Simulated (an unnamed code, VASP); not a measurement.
Two plane-wave programs on CaSe

INCAR

```
PREC = Accurate ; ENCUT = 520
EDIFF = 1E-6 ; ISMEAR = 0
SIGMA = 0.05 ; LREAL = False
LASPH = True ; NELM = 100
ALGO = Normal ; ISIF = 2
LWAVE = False ; LCHARG = False
GGA = PE ; NBANDS = 15
```

KPOINTS

```
Automatic mesh
0
Gamma
  6 6 6
```

Contents of POSCAR:

```
CaSe
1.0
    0.1443750000      3.3000000000      3.3000000000
    3.3000000000      0.1443750000      3.3000000000
    3.4443750000      3.4443750000      0.0000000000
Ca Se
1 1
Direct
    0.0000000000      0.0000000000      0.0000000000
    0.7500000000      0.7500000000      0.7500000000
```

Input for the unnamed code:

```yaml
crystal:
  lattice:
    - [0.144375, 3.3, 3.3]
    - [3.3, 0.144375, 3.3]
    - [3.444375, 3.444375, 0.0]
  atoms:
    - { symbol: Ca, position: [0.0, 0.0, 0.0] }
    - { symbol: Se, position: [0.75, 0.75, 0.75] }
basis:
  ecutwfc: 420
kpoints:
  mp_grid: { grid: [6, 6, 6] }
hamiltonian:
  xc: pbe
scf:
  occupations: { method: gaussian, width: 0.05 }
output:
  forces: true
  stress: true
  eigenvalues: true
```

Change from the starting cell: strain +0.0875 x Voigt [0, 0, 0, 0, 0, 1], atoms carried along.

Alike in both runs: task single point; functional PBE; k mesh 6 × 6 × 6; occupations gaussian, width 0.05 eV; no spin polarisation.

|  | VASP | unnamed code |
| --- | --- | --- |
| version | VASP 6.6.1 | unnamed code |
| potentials or method | VASP PAW PBE potentials, release 64 (Ca_sv, Se) | scalar-relativistic, plane waves, PAW |
| plane-wave cutoff (eV) | 520 | 420 |
| valence electrons in the cell | 16 | 26 |

```csv
,VASP,unnamed code,unnamed code less VASP
gap on the k mesh at the Fermi level (eV),3.03,3.03,+0.002
least direct gap on the mesh (eV),3.12,3.12,+0.001
pressure (GPa),0.2,0.1,-0.10
largest component of the traceless stress (GPa),2.28,2.25,-0.024
rms of the force components (eV/Å),0.265,0.260,-0.0052
```

Atom by atom the forces differ by 0.005 eV/Å (rms over components). The two sets of potentials don't hold the same shells in valence.

A k mesh can miss the band edges.

Run times:

- unnamed code: 5.8 s of wall time on 1 thread (processor not recorded), started by `dft run input.yaml --threads 1 --pin off --max-ram 1228MiB --backend cpu --events-out ev --progress --plain --runs-dir out`.

Each run was timed once on a host shared with other jobs, which can slow it. A time includes anything else that the run computed. The unnamed code was a development build.
